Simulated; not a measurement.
YRh₂ under pressure

The calculation used DFT PBEsol, scalar-relativistic, plane waves, PAW. (420 eV cutoff, 8×8×8 k-mesh, Gaussian smearing of 0.10 eV, no spin polarisation)

Starting point, cell and atoms relaxed:

```yaml
crystal:
  lattice:
    - [0.00000, 3.72181, 3.72181]
    - [3.72181, 0.00000, 3.72181]
    - [3.72181, 3.72181, 0.00000]
  atoms:
    - { symbol: Y, position: [0.50000, 0.50000, 0.50000] }
    - { symbol: Y, position: [0.75000, 0.75000, 0.75000] }
    - { symbol: Rh, position: [0.12500, 0.12500, 0.12500] }
    - { symbol: Rh, position: [0.62500, 0.12500, 0.12500] }
    - { symbol: Rh, position: [0.12500, 0.12500, 0.62500] }
    - { symbol: Rh, position: [0.12500, 0.62500, 0.12500] }
```

Cell and atoms are relaxed at each pressure within the symmetry of the start, at zero temperature, so transitions that lower the symmetry aren't seen. The k-mesh given is that at zero pressure and may differ at others. a, b and c are the lengths of the cell vectors above. ΔH is E + PV over the energy at zero pressure.

```tsv
P (GPa)	V (Å³/atom)	V/V0	a (Å)	b (Å)	c (Å)	ΔH (eV/atom)
-1	17.29	1.006	5.274	5.274	5.274	-0.108
0	17.18	1.000	5.263	5.263	5.263	0.000
1	?	?	?	?	?	?
4	16.81	0.978	5.225	5.225	5.225	0.424
12	16.18	0.941	5.158	5.158	5.158	1.247
25	?	?	?	?	?	?
50	14.23	0.828	4.943	4.943	4.943	4.830
90	13.01	0.757	4.797	4.797	4.797	8.219
```

(1) What stands in the row for 1 GPa?

(2) What stands in the row for 25 GPa?

Results:

(1) V 17.09 Å³/atom; V/V0 0.994; a 5.254 Å; b 5.254 Å; c 5.254 Å; ΔH 0.107 eV/atom.

(2) V 15.36 Å³/atom; V/V0 0.894; a 5.071 Å; b 5.071 Å; c 5.071 Å; ΔH 2.525 eV/atom.

Timing: 8 of the runs behind this (inputs of 6 atoms) needed 4.8 to 54 s of wall time each (median 9.2 s), on one thread of AMD EPYC 9R45 (Zen 5) or Intel Xeon Platinum 8259CL (Skylake/Cascade Lake). For example: PBEsol cell relaxation, 54 s. Launch command: `dft run input.yaml --threads 1 --pin off --max-ram 2560MiB --backend cpu --events-out ev --progress --plain --runs-dir out`. The hosts were shared with other jobs. The program was a development build.
